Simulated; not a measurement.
The cell is COD entry 9016134, as deposited and not checked against the literature; nothing was relaxed. It differs from other determinations. The listed cell was then made from it by scaling, straining or moving an atom.

An input for FeSi2: DFT, PBE, all-electron LAPW, scalar-relativistic.

Command: `dft run input.yaml --threads 1 --pin off --max-ram 6144MiB --backend cpu --events-out ev --progress --plain --runs-dir out` The run took 2.8 min on 1 thread of Arm Neoverse V1, with other jobs on the host, peak memory 0.98 GiB.

```yaml
crystal:
  lattice:
    - [2.684, 0.0, 0.0]
    - [0.0, 2.684, 0.0]
    - [0.0, 0.0, 5.23056]
  atoms:
    - { symbol: Fe, position: [0.0, 0.0, 0.0], spin: 3.0 }
    - { symbol: Si, position: [0.5, 0.5, 0.27] }
    - { symbol: Si, position: [0.5, 0.5, 0.73] }
magnetization:
  spin_polarized: true
kpoints:
  mp_grid: { grid: [14, 14, 7] }
  band_path:
    path:
      - [0.0, 0.0, 0.0]
      - [0.0, 0.5, 0.0]
      - [0.5, 0.5, 0.0]
      - [0.0, 0.0, 0.0]
      - [0.0, 0.0, 0.5]
      - [0.0, 0.5, 0.5]
      - [0.5, 0.5, 0.5]
      - [0.0, 0.0, 0.5]
      - [0.0, 0.5, 0.0]
    npoints: 5
scf:
  occupations: { method: fermi_dirac, width: 0.08 }
hamiltonian:
  xc: pbe
  pseudopotentials: { kind: all_electron, lapw: { basis_error: 0.0005 } }
output:
  forces: true
  stress: true
  eigenvalues: true
```

Set-up and iterations as logged by the program (the results part is left out, to be predicted):

```
LAPW: plane waves up to 8.985 Å⁻¹, error target 5.0e-4 eV per atom; small_component_spin mean_spin; Si in spheres of 1.084 Å, 12 of its electrons in bands, Dirac shells []; Fe in spheres of 1.282 Å, 16 of its electrons in bands, Dirac shells []
Engine: dft
Pseudopotentials: kind: all_electron
Pseudopotential: Fe, LAPW, valence charge 16, Koelling and Harmon's equation, gaussian nucleus
Pseudopotential: Si, LAPW, valence charge 12, Koelling and Harmon's equation, gaussian nucleus
Functional definition: PBE
  parameter kappa = 0.804
  parameter beta = 0.06672455060314922
  exchange = pbe_x(kappa = kappa, mu = beta*pi^2/3)
  correlation = pbe_c(beta = beta)
Crystal: 3 atoms, lattice volume = 37.680 Å³
Basis set: ecut = 307.57794062257943 eV, 475 PW (Γ), exchange–correlation at level 2
Bands: 26, of which v1, the nominal top of the filled ones, is band 20 counted from 1 (19 counted from 0)
Symmetry: 16 space group operations
Space group: P4/mmm (ITA 123), of the structure as read, at distance tolerance 3.4e-5 Å
Magnetic group: BNS 123.339 (UNI 999), of the structure as read, at distance tolerance 3.4e-5 Å
k-points: 144 of 1372
Non-local potential: Fe, projectors of the file, none
Non-local potential: Si, projectors of the file, none
Initial density: superposition of atomic densities (chi_scale 0.1, normalization cell)
Starting moments: Σ|m| = 3 μB on 1 of 3 sites
Initial wavefunctions: plane waves of lowest kinetic energy (no species holds an atomic orbital)
Functional: x = pbe(κ = 0.804, μ = 0.2195149727645171), c = pbe(β = 0.06672455060314922)
iter 1 solved again at ethr=1.13e-2 eV; its pass at ethr=1.00e-1 eV (dr2=4.50e0 eV) is discarded
SCF iter   1: F=—  HF=-50420.957043 eV  |F-HF|=—  |Δ(HF+E_count)|=         —  Δρ=7.90e-2 (↑4.35e-2 ↓7.90e-2)  dr2=4.50e0  dr2_m=1.13e0  β_m=0.30  ethr=1.13e-2  ⟨swp⟩=2.0  Hψ=51425  notcnv=0
Mixer restart at iter 1: flushing history
SCF iter   2: F=—  HF=-50420.627955 eV  |F-HF|=—  |Δ(HF+E_count)|=   3.29e-1  Δρ=5.99e-2 (↑3.80e-2 ↓5.99e-2)  dr2=2.28e0  dr2_m=7.28e-1  β_m=0.63  ethr=1.13e-2  ⟨swp⟩=2.0  Hψ=21605  notcnv=0  defer=1
SCF iter   3: F=—  HF=-50421.805047 eV  |F-HF|=—  |Δ(HF+E_count)|=    1.18e0  Δρ=3.61e-2 (↑3.61e-2 ↓2.71e-2)  dr2=4.20e0  dr2_m=1.39e-2  β_m=0.47  ethr=5.71e-3  ⟨swp⟩=2.7  Hψ=22114  notcnv=0
iter 4 solved again at ethr=1.38e-4 eV; its pass at ethr=5.71e-3 eV (dr2=5.53e-2 eV) is discarded
SCF iter   4: F=—  HF=-50419.746685 eV  |F-HF|=—  |Δ(HF+E_count)|=    2.06e0  Δρ=6.66e-3 (↑6.66e-3 ↓6.13e-3)  dr2=5.51e-2  dr2_m=7.98e-3  β_m=0.73  ethr=1.38e-4  ⟨swp⟩=2.0  Hψ=37793  notcnv=0
SCF iter   5: F=—  HF=-50419.776241 eV  |F-HF|=—  |Δ(HF+E_count)|=         —  Δρ=3.57e-3 (↑2.84e-3 ↓3.57e-3)  dr2=4.97e-2  dr2_m=9.56e-4  β_m=0.87  ethr=1.38e-4  ⟨swp⟩=2.0  Hψ=20387  notcnv=0
the basis was enlarged: its passes take 1.3 MiB over the memory plan, 2 of 2 planned eigensolver slots
SCF iter   6: F=—  HF=-50419.769546 eV  |F-HF|=—  |Δ(HF+E_count)|=   6.70e-3  Δρ=8.38e-4 (↑8.21e-4 ↓8.38e-4)  dr2=2.01e-3  dr2_m=5.01e-5  β_m=0.93  ethr=1.24e-4  ⟨swp⟩=2.0  Hψ=21085  notcnv=0
SCF iter   7: F=—  HF=-50419.769798 eV  |F-HF|=—  |Δ(HF+E_count)|=   2.52e-4  Δρ=4.95e-4 (↑4.95e-4 ↓4.69e-4)  dr2=1.39e-4  dr2_m=5.52e-5  β_m=0.97  ethr=5.03e-6  ⟨swp⟩=2.4  Hψ=20218  notcnv=0
SCF iter   8: F=—  HF=-50419.770091 eV  |F-HF|=—  |Δ(HF+E_count)|=   2.93e-4  Δρ=4.29e-4 (↑4.29e-4 ↓1.30e-4)  dr2=2.22e-4  dr2_m=2.03e-5  β_m=0.98  ethr=3.46e-7  ⟨swp⟩=3.0  Hψ=22304  notcnv=0
SCF iter   9: F=—  HF=-50419.770054 eV  |F-HF|=—  |Δ(HF+E_count)|=   3.68e-5  Δρ=1.78e-4 (↑1.78e-4 ↓5.21e-5)  dr2=4.05e-5  dr2_m=3.32e-6  β_m=0.90  ethr=3.46e-7  ⟨swp⟩=2.0  Hψ=20073  notcnv=0
SCF iter  10: F=—  HF=-50419.770045 eV  |F-HF|=—  |Δ(HF+E_count)|=   8.43e-6  Δρ=5.27e-5 (↑5.07e-5 ↓5.27e-5)  dr2=9.48e-7  dr2_m=7.72e-7  β_m=0.95  ethr=1.01e-7  ⟨swp⟩=2.4  Hψ=20227  notcnv=0
SCF iter  11: F=—  HF=-50419.770050 eV  |F-HF|=—  |Δ(HF+E_count)|=   4.66e-6  Δρ=2.06e-5 (↑2.06e-5 ↓1.78e-5)  dr2=1.31e-6  dr2_m=1.79e-9  β_m=0.98  ethr=2.37e-9  ⟨swp⟩=3.0  Hψ=22551  notcnv=0
SCF iter  12: F=—  HF=-50419.770050 eV  |F-HF|=—  |Δ(HF+E_count)|=   1.74e-7  Δρ=4.55e-6 (↑3.52e-6 ↓4.55e-6)  dr2=2.84e-8  dr2_m=1.07e-9  β_m=0.95  ethr=2.37e-9  ⟨swp⟩=2.1  Hψ=20092  notcnv=0
SCF iter  13: F=—  HF=-50419.770050 eV  |F-HF|=—  |Δ(HF+E_count)|=   4.34e-9  Δρ=2.01e-6 (↑2.01e-6 ↓1.57e-6)  dr2=6.35e-9  dr2_m=1.19e-10  β_m=0.97  ethr=7.11e-11  ⟨swp⟩=2.8  Hψ=20671  notcnv=0
SCF iter  14: F=—  HF=-50419.770050 eV  |F-HF|=—  |Δ(HF+E_count)|=  7.42e-10  Δρ=5.09e-7 (↑5.09e-7 ↓4.62e-7)  dr2=3.65e-10  dr2_m=1.35e-11  β_m=0.98  ethr=1.59e-11  ⟨swp⟩=2.1  Hψ=20096  notcnv=0
SCF iter  15: F=—  HF=-50419.770050 eV  |F-HF|=—  |Δ(HF+E_count)|=  1.16e-10  Δρ=1.36e-7 (↑1.36e-7 ↓1.28e-7)  dr2=2.86e-11  dr2_m=4.50e-13  β_m=0.99  ethr=1.91e-12 (applied; sched 1.00e-12)  ⟨swp⟩=2.2  Hψ=20138  notcnv=0
SCF iter  16: F=-50419.770050 eV  HF=-50419.770050 eV  |F-HF|=1.46e-11  |Δ(HF+E_count)|=  2.18e-11  Δρ=2.31e-8 (↑2.31e-8 ↓2.17e-8)  dr2=7.40e-13  dr2_m=7.28e-15  ethr=1.88e-12 (applied; sched 1.00e-12)  ⟨swp⟩=2.0  Hψ=20072  notcnv=0
```

(1) What pressure will this run report?

(2) What moment will the cell end with?

(3) How large will the largest force be?

(4) Is there a band gap?

Results:

(1) -0.51 GPa (positive in compression).

(2) 0.00 μB.

(3) 0.442 eV/Å.

(4) None at this level of theory (metallic, semimetallic, or a small gap that the functional closes).
